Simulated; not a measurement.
The cell is the one relaxed in the Materials Project (mp-2661), not relaxed further here; entries there can be hypothetical.

SrSi: DFT, r2SCAN, all-electron LAPW, scalar-relativistic.

```yaml
crystal:
  lattice:
    - [2.4143939163, -5.6595185671, 0.0]
    - [2.4143939163, 5.6595185671, 0.0]
    - [0.0, 0.0, 4.05582393]
  atoms:
    - { symbol: Sr, position: [0.36128968, 0.63871032, 0.75] }
    - { symbol: Sr, position: [0.63871032, 0.36128968, 0.25] }
    - { symbol: Si, position: [0.06370671, 0.93629329, 0.75] }
    - { symbol: Si, position: [0.93629329, 0.06370671, 0.25] }
kpoints:
  mp_grid: { grid: [8, 8, 8] }
  band_path:
    path:
      - [0.0, 0.0, 0.0]
      - [-0.5, 0.5, 0.0]
      - [-0.2954985218, 0.7045014782, 0.0]
      - [0.2954985218, 0.2954985218, 0.0]
      - [0.0, 0.0, 0.0]
      - [0.0, 0.0, 0.5]
      - [0.2954985218, 0.2954985218, 0.5]
      - [-0.2954985218, 0.7045014782, 0.5]
      - [-0.5, 0.5, 0.5]
    npoints: 8
scf:
  occupations: { method: fermi_dirac, width: 0.03 }
hamiltonian:
  xc: r2scan
  pseudopotentials: { kind: all_electron, lapw: { basis_error: 0.001 } }
output:
  forces: true
  stress: true
  eigenvalues: true
  populations: true
  dos: { projected: true, de: 0.2, e_range: [-14, 8] }
```

Output:

```
Sr: projections on atomic orbitals take those of the free atom 1s2 2s2 2p6 3s2 3p6 3d10 4s2 4p6 5s2, of charge +0.00 (hamiltonian.pseudopotentials.projection_atoms)
Si: projections on atomic orbitals take those of the free atom 1s2 2s2 2p6 3s2 3p2, of charge +0.00 (hamiltonian.pseudopotentials.projection_atoms)
LAPW: plane waves up to 6.940 Å⁻¹, error target 1.0e-3 eV per atom; small_component_spin mean_spin; Si in spheres of 1.244 Å, 12 of its electrons in bands, Dirac shells []; Sr in spheres of 1.437 Å, 28 of its electrons in bands, Dirac shells []
Engine: dft
Pseudopotentials: kind: all_electron
Pseudopotential: Sr, LAPW, valence charge 28, Koelling and Harmon's equation, gaussian nucleus
Pseudopotential: Si, LAPW, valence charge 12, Koelling and Harmon's equation, gaussian nucleus
Functional definition: r2SCAN
  parameter k0 = 0.174
  parameter k1 = 0.065
  parameter a1 = 4.9479
  exchange = r2scan_x(k0 = k0, k1 = k1, a1 = a1)
  correlation = r2scan_c
Crystal: 4 atoms, lattice volume = 110.840 Å³
Basis set: ecut = 183.4762508270667 eV, 629 PW (Γ), FFT grids on a1+a2, a2, a3, exchange–correlation at level 3
Bands: 48, of which v1, the nominal top of the filled ones, is band 40 counted from 1 (39 counted from 0)
Symmetry: 8 space group operations
Space group: Cmcm (ITA 63), of the structure as read, at distance tolerance 4.8e-5 Å
k-points: 105 of 512
Non-local potential: Sr, projectors of the file, none
Non-local potential: Si, projectors of the file, none
Initial density: superposition of atomic densities (chi_scale 0.1, normalization cell, long waves kept (reshape's long-wave potential 0.02 eV rms))
Initial wavefunctions: plane waves of lowest kinetic energy (no species holds an atomic orbital)
Functional: x = r2scan, c = r2scan; τ floored in thin density (d = 2e-4 eV/Å³)
iter 1 solved again at ethr=2.59e-3 eV; its pass at ethr=1.00e-1 eV (dr2=2.07e0 eV) is discarded
SCF iter   1: F=—  HF=-188860.522267 eV  |F-HF|=—  |Δ(HF+E_count)|=         —  Δρ=2.27e-2  dr2=2.07e0  dr2_τ=5.47e-2  ethr=2.59e-3  ⟨swp⟩=2.0  Hψ=31291  notcnv=0
preconditioner: auto → Kerker (q_TF=auto, 2.584 Å⁻¹)  [metal: Δε(μ)=0.028 eV  Ē_g=7.490 eV  σ=0.030 eV  W_gap=0.22  n_scr=26 (ndim 8)  ℏωp=12.2 eV  f_vac=0.000  D(μ)=0.72/eV (n_scr^D=0)]
SCF iter   2: F=—  HF=-188860.624586 eV  |F-HF|=—  |Δ(HF+E_count)|=   1.02e-1  Δρ=1.78e-2  dr2=1.37e0  dr2_τ=6.12e-3  ethr=2.59e-3  ⟨swp⟩=2.0  Hψ=15224  notcnv=0
iter 3 solved again at ethr=1.55e-4 eV; its pass at ethr=1.71e-3 eV (dr2=1.24e-1 eV) is discarded
SCF iter   3: F=—  HF=-188860.517205 eV  |F-HF|=—  |Δ(HF+E_count)|=   1.07e-1  Δρ=5.12e-3  dr2=1.24e-1  dr2_τ=2.50e-3  ethr=1.55e-4  ⟨swp⟩=2.0  Hψ=25111  notcnv=0
SCF iter   4: F=—  HF=-188860.529403 eV  |F-HF|=—  |Δ(HF+E_count)|=         —  Δρ=1.77e-3  dr2=9.76e-3  dr2_τ=1.05e-2  ethr=1.55e-4  ⟨swp⟩=3.0  Hψ=16603  notcnv=0
the basis was enlarged: its passes take 2.0 MiB over the memory plan, 1 of 1 planned eigensolver slots
SCF iter   5: F=—  HF=-188860.530673 eV  |F-HF|=—  |Δ(HF+E_count)|=   1.27e-3  Δρ=8.77e-4  dr2=2.90e-3  dr2_τ=5.41e-3  ethr=1.22e-5  ⟨swp⟩=2.9  Hψ=16007  notcnv=0
SCF iter   6: F=—  HF=-188860.530925 eV  |F-HF|=—  |Δ(HF+E_count)|=   2.52e-4  Δρ=4.75e-4  dr2=7.37e-4  dr2_τ=2.96e-3  ethr=3.63e-6  ⟨swp⟩=3.0  Hψ=15708  notcnv=0
SCF iter   7: F=—  HF=-188860.530734 eV  |F-HF|=—  |Δ(HF+E_count)|=   1.91e-4  Δρ=1.48e-4  dr2=7.40e-5  dr2_τ=6.86e-5  ethr=9.22e-7  ⟨swp⟩=3.0  Hψ=15515  notcnv=0
SCF iter   8: F=—  HF=-188860.530615 eV  |F-HF|=—  |Δ(HF+E_count)|=   1.19e-4  Δρ=8.69e-5  dr2=1.78e-5  dr2_τ=7.78e-6  ethr=9.25e-8  ⟨swp⟩=3.0  Hψ=15391  notcnv=0
SCF iter   9: F=—  HF=-188860.530618 eV  |F-HF|=—  |Δ(HF+E_count)|=   2.37e-6  Δρ=2.31e-5  dr2=1.40e-6  dr2_τ=9.88e-8  ethr=2.23e-8  ⟨swp⟩=3.0  Hψ=15530  notcnv=0
SCF iter  10: F=—  HF=-188860.530618 eV  |F-HF|=—  |Δ(HF+E_count)|=   3.70e-8  Δρ=8.97e-6  dr2=1.15e-7  dr2_τ=4.50e-8  ethr=1.75e-9  ⟨swp⟩=3.0  Hψ=15520  notcnv=0
SCF iter  11: F=-188860.530618 eV  HF=-188860.530618 eV  |F-HF|=1.11e-9  |Δ(HF+E_count)|=   3.84e-8  Δρ=4.33e-6  dr2=2.80e-8  dr2_τ=9.50e-9  ethr=1.43e-10  ⟨swp⟩=3.0  Hψ=15440  notcnv=0
SCF 1 converged in 11 iterations: F = -188860.530618 eV  dr2 = 2.80e-8
NSCF: frozen V_eff on 65 k-points
SCF converged after 11 iterations
Free energy (F): -188860.530618 eV
Harris-Foulkes:  -188860.530618 eV  (|F-HF|=1.11e-9)
Internal energy: -188860.528220 eV  (E = F + TS)
E sigma→0 (E₀):  -188860.529419 eV
Entropy (-TS):   -0.002398 eV (-0.599 meV/atom)
Fermi energy:    9.320031 eV
--- Per-component energies (eV) ---
  E_band       = -8237.658152
  E_kinetic    = 194030.463421
  E_xc         = -6901.860909
  E_electrostatic = -375989.130732  (all electrons and nuclei)
  E_smearing   = -0.002398  (= −TS)
  E_closure    = 0.000000  (closes the sum)
  Σ components = -188860.530618   (vs F -188860.530618, Δ=0.00e0)
  Basis errors (estimates in eV, not in F): energy 8.2e-4 per atom: plane waves 7.8e-4 (6.3e-4 summed), levels above the bands 2.0e-66, relativity 4.3e-8, radial functions 4.4e-5, core shells 3.0e-11; eigenvalues (radial functions only) 8.4e-6; not estimated: angular momenta, meshes, grids; target (lapw.basis_error) 1.0e-3; muffin-tin radii Si 1.244 Å, Sr 1.437 Å
--- Forces (eV/Å), atoms counted from 1 ---
  atom   1  Sr     0.00000000    -0.02911356     0.00000000
  atom   2  Sr    -0.00000000     0.02911356    -0.00000000
  atom   3  Si    -0.00000000    -0.00231838     0.00000000
  atom   4  Si     0.00000000     0.00231838    -0.00000000
  max |Σ_I F_I| component: 4.34e-19 eV/Å
--- Stress (GPa, compression-positive) ---
       -0.059102      -0.000000       0.000000
       -0.000000      -0.093903       0.000000
        0.000000       0.000000      -0.072675
  P = ⅓ Tr σ = -0.0752 GPa (-0.752 kbar)
--- Band table (eV; the first three rows and the last of 105) ---
  k-point 0: bands = ["-326.3855", "-326.3855", "-246.5604", "-246.5604", "-246.5562", "-246.5562", "-246.5526", "-246.5526", "-128.5946", "-128.5928", "-115.3671", "-115.3671", "-115.3667", "-115.3667", "-115.3649", "-115.3649", "-115.3605", "-115.3605", "-115.3602", "-115.3602", "-82.7744", "-82.7640", "-82.7484", "-82.7438", "-82.7135", "-82.7122", "-27.7710", "-27.7215", "-9.4336", "-9.2188", "-9.1669", "-9.1506", "-9.0484", "-9.0010", "-1.0813", "3.7351", "6.7693", "6.9083", "7.1695", "8.8259", "10.2314", "10.4295", "12.0154", "12.4645", "12.7700", "13.0723", "13.4568", "13.5305"]
  k-point 1: bands = ["-326.3855", "-326.3855", "-246.5604", "-246.5604", "-246.5562", "-246.5562", "-246.5526", "-246.5526", "-128.5946", "-128.5929", "-115.3671", "-115.3671", "-115.3667", "-115.3667", "-115.3649", "-115.3649", "-115.3605", "-115.3605", "-115.3602", "-115.3602", "-82.7741", "-82.7645", "-82.7481", "-82.7439", "-82.7134", "-82.7122", "-27.7676", "-27.7218", "-9.4168", "-9.2127", "-9.1766", "-9.1646", "-9.0593", "-9.0387", "-0.9310", "3.7013", "6.3256", "6.8120", "7.0373", "9.6901", "9.7548", "10.4159", "11.6571", "11.9847", "12.6825", "13.2710", "13.3437", "13.8873"]
  k-point 2: bands = ["-326.3855", "-326.3855", "-246.5604", "-246.5604", "-246.5562", "-246.5562", "-246.5526", "-246.5526", "-128.5944", "-128.5931", "-115.3671", "-115.3671", "-115.3667", "-115.3667", "-115.3649", "-115.3649", "-115.3605", "-115.3605", "-115.3602", "-115.3602", "-82.7732", "-82.7660", "-82.7472", "-82.7442", "-82.7133", "-82.7123", "-27.7585", "-27.7234", "-9.3707", "-9.2363", "-9.1971", "-9.1601", "-9.1291", "-9.0924", "-0.4901", "3.2710", "5.6572", "6.9450", "7.3306", "8.9092", "9.7097", "10.5028", "11.3241", "11.5677", "13.0259", "13.7057", "14.0857", "14.2758"]
  k-point 104: bands = ["-326.3855", "-326.3855", "-246.5604", "-246.5604", "-246.5562", "-246.5562", "-246.5526", "-246.5526", "-128.5937", "-128.5937", "-115.3671", "-115.3671", "-115.3667", "-115.3667", "-115.3649", "-115.3649", "-115.3605", "-115.3605", "-115.3602", "-115.3602", "-82.7699", "-82.7699", "-82.7454", "-82.7454", "-82.7128", "-82.7128", "-27.7355", "-27.7355", "-9.4358", "-9.4358", "-9.1652", "-9.1652", "-9.0727", "-9.0727", "1.2944", "1.2944", "6.0173", "6.0173", "7.8564", "7.8564", "10.4992", "10.4992", "11.6211", "11.6211", "11.7946", "11.7946", "14.1786", "14.1786"]
--- Löwdin populations: 4 sites ---
  site symbol       q [e]
     0     Sr     36.4764
     1     Sr     36.4764
     2     Si     15.1770
     3     Si     15.1770
  spilling = 0.006666 (of n_electrons = 104.000000)
```

populations.tsv:

```
# site	symbol	l	j	q
# orbitals = lowdin
# n_electrons = 104.000000
# spilling = 0.006666
# projection_atom_Sr: 1s2 2s2 2p6 3s2 3p6 3d10 4s2 4p6 5s2
# projection_atom_Si: 1s2 2s2 2p6 3s2 3p2
0	Sr	0_1S	-	1.999999
0	Sr	0_2S	-	1.999934
0	Sr	0_3S	-	1.998866
0	Sr	0_4S	-	1.973619
0	Sr	0_5S	-	0.518536
0	Sr	1_2P	-	5.999997
0	Sr	1_3P	-	5.999921
0	Sr	1_4P	-	5.985561
0	Sr	2_3D	-	9.999951
1	Sr	0_1S	-	1.999999
1	Sr	0_2S	-	1.999934
1	Sr	0_3S	-	1.998866
1	Sr	0_4S	-	1.973619
1	Sr	0_5S	-	0.518536
1	Sr	1_2P	-	5.999997
1	Sr	1_3P	-	5.999921
1	Sr	1_4P	-	5.985561
1	Sr	2_3D	-	9.999951
2	Si	0_1S	-	1.999912
2	Si	0_2S	-	1.992542
2	Si	0_3S	-	1.492243
2	Si	1_2P	-	5.998419
2	Si	1_3P	-	3.693845
3	Si	0_1S	-	1.999912
3	Si	0_2S	-	1.992542
3	Si	0_3S	-	1.492243
3	Si	1_2P	-	5.998419
3	Si	1_3P	-	3.693845
```

Run time: the run behind this (4 atoms in its input) took 79 s on one thread (processor not recorded). The program was a development build.
